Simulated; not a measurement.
**How much do the gradients of Y₂Be₂SiO₇ depend on the method?**

Cell: a structure deposited in the COD, ions relaxed with PBE at fixed cell.

Space group P-42_1m (No. 113); a = 7.2810, c = 4.7550 Å.

| site | Wyckoff | site symmetry | x | y | z |
| --- | --- | --- | --- | --- | --- |
| Y | 4e | ..m | 0.8411 | 0.3411 | 0.5066 |
| Be | 4e | ..m | 0.6372 | 0.1372 | 0.9592 |
| Si | 2a | -4.. | 0.0000 | 0.0000 | 0.0000 |
| O11 | 4e | ..m | 0.6417 | 0.1417 | 0.2916 |
| O15 | 8f | 1 | 0.9184 | 0.8371 | 0.2017 |
| O23 | 2c | 2.mm | 0.0000 | 0.5000 | 0.1819 |

One atom of each set is listed.

First run. The numbers come from a DFT calculation (PBE, plane waves and PAW, scalar-relativistic, 420 eV cutoff, Γ-centred 3×3×5 k-points, Fermi–Dirac smearing 0.02 eV).

| site | V_zz (10²¹ V/m²) | η |
| --- | --- | --- |
| Y | -12.15 | 0.14 |
| Be | -0.43 | 0.62 |
| Si | 0.10 | 0.00 |
| O11 | 1.34 | 0.29 |
| O15 | 4.26 | 0.31 |
| O23 | -0.67 | 0.68 |

Second run. The same atoms and settings, except that the functional is r2SCAN and the cutoff is 500 eV.

(1) Given the first result, estimate the second.

Answers

(1) 

| site | V_zz | η | change of V_zz |
| --- | --- | --- | --- |
| Y | -12.39 | 0.14 | -0.24 |
| Be | -0.44 | 0.62 | -0.01 |
| Si | 0.081 | 0.00 | -0.02 |
| O11 | 1.31 | 0.38 | -0.03 |
| O15 | 4.17 | 0.34 | -0.09 |
| O23 | 0.57 | 0.79 | – |

The largest change of V_zz along a kept axis is on Y, from -12.15 to -12.39. In per cent, |V_zz| changes by +2 on Y, -2 on O (all sites that start above 0.5, bar those whose gradient vanishes or changes sign or whose main axis turns by over 40°). On O23 the largest principal value lies along another axis in the second run, so the two V_zz can't be compared directly.

Without spin–orbit coupling (the program notes it for Y) the gradients can shift by some per cent, and by up to a factor of two, as the program warns.
For the second run: The largest force is 0.4 eV/Å, so the atoms aren't at the calculated equilibrium and relaxing them would move these values.

Timing: of two timed runs behind this (inputs of 24 atoms), the shorter took 30 s of wall time and the longer 41 s, on one thread of Intel Xeon 6975P-C (Granite Rapids). Launch command: `dft run input.yaml --threads 1 --pin off --max-ram 2560MiB --backend cpu --events-out ev --progress --plain --runs-dir out`. The hosts were shared with other jobs. The program was a development build.
